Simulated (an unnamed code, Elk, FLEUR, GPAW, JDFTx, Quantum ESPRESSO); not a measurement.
**Ge: programs and potentials compared**

```
Ge
1.0
     0.00000    2.82891    2.82891
     2.82891    0.00000    2.82891
     2.82891    2.82891    0.00000
Ge
2
Direct
  0.75000 0.75000 0.75000
  0.50000 0.50000 0.50000
```

Alike in all runs: task equation of state; functional PBEsol; k mesh 8 × 8 × 8; occupations fermi-dirac, width 0.05 eV; no spin polarisation; no spin-orbit coupling.

```tsv
program and potentials	plane-wave cutoff (eV)	notes	equilibrium volume (Å³/atom)	bulk modulus (GPa)
Elk, all-electron APW+lo, large basis	-	-	22.86	66.3
GPAW, PAW data sets generated for this functional	600	-	22.96	67.2
Quantum ESPRESSO, PseudoDojo 0.4.1 SR PBEsol standard	1061	-	22.86	66.1
FLEUR, all-electron, FLAPW	-	-	22.85	66.5
unnamed code, all-electron LAPW, scalar-relativistic	-	-	22.85	66.2
JDFTx, PseudoDojo-SR-PBEsol-0.4.1-standard with smoothed tails	1061	-	22.86	66.1
JDFTx, PseudoDojo-SR-PBEsol-0.4.1-standard	1061	-	22.86	66.2
```

The equilibrium volume spans 22.85 (unnamed code, all-electron LAPW, scalar-relativistic) to 22.96 Å³/atom (GPAW, PAW data sets generated for this functional), with all-electron results at 22.85 to 22.86. The bulk modulus spans 66.1 (JDFTx, PseudoDojo-SR-PBEsol-0.4.1-standard with smoothed tails) to 67.2 GPa (GPAW, PAW data sets generated for this functional), with all-electron results at 66.2 to 66.5.

The functional is the same throughout but for its coding, so the spread measures potentials, basis and numerics; runs on potential files found faulty are left out.

Wall-clock times with 2 atoms in the input: PBEsol equation of state in the unnamed code, 2.3 min on one thread. The hosts were shared with other jobs. The unnamed code was a development build. The version of Quantum ESPRESSO was 7.5.
